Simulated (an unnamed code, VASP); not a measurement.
# One calculation of Na3Cl, two programs

Contents of INCAR:

```
PREC = Accurate ; ENCUT = 520
EDIFF = 1E-6 ; ISMEAR = 0
SIGMA = 0.1 ; LREAL = F
LASPH = T ; NELM = 100
ALGO = Fast ; ISIF = 2
LWAVE = F ; LCHARG = F
GGA = PE ; NBANDS = 22
```

File KPOINTS:

```
Automatic mesh
0
Gamma
  4 4 2
```

Contents of POSCAR:

```
Na3Cl
1.0
    3.4864163500      0.0000000000      0.0000000000
    0.0000000000      3.4864163500      0.0000000000
    0.0000000000      0.0000000000      9.4869652300
Na Cl
3 1
Direct
    0.0000000000      0.0000000000      0.5000000000
    0.5000000000      0.5000000000      0.8256670200
    0.5000000000      0.5000000000      0.1743329800
    0.0000000000      0.0000000000      0.0000000000
```

Input for the unnamed code:

```yaml
crystal:
  lattice:
    - [3.48641635, 0.0, 0.0]
    - [0.0, 3.48641635, 0.0]
    - [0.0, 0.0, 9.48696523]
  atoms:
    - { symbol: Na, position: [0.0, 0.0, 0.5] }
    - { symbol: Na, position: [0.5, 0.5, 0.82566702] }
    - { symbol: Na, position: [0.5, 0.5, 0.17433298] }
    - { symbol: Cl, position: [0.0, 0.0, 0.0] }
basis:
  ecutwfc: 420
kpoints:
  mp_grid: { grid: [4, 4, 2] }
hamiltonian:
  xc: pbe
scf:
  occupations: { method: gaussian, width: 0.1 }
  max_iter: 30
  convergence: { dr2_threshold: "1e-4 eV" }
output:
  forces: true
  stress: true
  eigenvalues: true
```

Alike in both runs: task single point; functional PBE; k mesh 4 × 4 × 2; occupations gaussian, width 0.1 eV; no spin polarisation.

|  | VASP | unnamed code |
| --- | --- | --- |
| version | VASP 6.6.1 | unnamed code |
| potentials or method | VASP PAW PBE potentials, release 64 (Na_pv, Cl) | scalar-relativistic, plane waves, PAW |
| plane-wave cutoff (eV) | 520 | 420 |
| valence electrons in the cell | 28 | 34 |

```tsv
	VASP	unnamed code	unnamed code less VASP
gap on the k mesh at the Fermi level (eV)	none	none	-
pressure (GPa)	0.7	0.7	0.00
largest component of the traceless stress (GPa)	0.33	0.33	0.000
rms of the force components (eV/Å)	0.029	0.029	-0.0003
```

Atom by atom the forces differ by 0.000 eV/Å (rms over components). A gap of «none» marks a metal or a gap that the smearing closes. The two sets of potentials don't hold the same shells in valence. The unnamed code warned: «force_scf_threshold_loose».

Caveats: the k mesh is coarse (spacing up to 0.45 Å⁻¹), so the values aren't converged.

Time and hardware:

- unnamed code: 3.6 s of wall time on 1 thread (processor not recorded), started by `dft run input.yaml --threads 1 --pin off --max-ram 1331MiB --backend cpu --events-out ev --progress --plain --runs-dir out`.

Each run was timed once on a shared host, so it is rough. A time includes anything else that the run computed. The unnamed code was a development build. These times show the scale of the cost.
